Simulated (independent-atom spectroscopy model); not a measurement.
BaNa₂MgP₂O₈: electron backscattering and penetration

Material: BaNa₂MgP₂O₈, density 3.75 g/cm³ (from a DFT-relaxed cell). Simulated by single-scattering Monte Carlo in a thick homogeneous target (6000 tracks per energy, so values carry statistical noise): Dirac partial-wave elastic cross sections of free atoms and continuous slowing down by the Joy-Luo formula, without straggling or secondary electrons. Tracks are followed down to 3 % of the beam energy or 100 eV, whichever is larger.

Input settings:

```yaml
task: "sem"
elements: ["Ba", "Na", "Mg", "P", "O"]
counts: [1, 2, 1, 2, 8]
density: 3.75   # g/cm^3
beam_energy: [3, 30, 50]   # keV
tilt: 30   # deg
```

Beam tilt 30° from the normal.

```
beam (keV)  backscatter coefficient  mean exit energy / beam energy  depth holding 99 % of tracks (nm)  median deposition depth (nm)  radius holding 90 % of exits (nm)
         3                     0.26                            0.65                                110                            33                                 64
        30                     0.28                            0.68                               4600                          1500                               2800
        50                     0.28                            0.69                              11000                          3600                               6800
```

Run: 2.4 s of CPU time on 1 thread of Intel(R) Xeon(R) Processor @ 2.60GHz (shared host), peak memory 0.87 GiB.
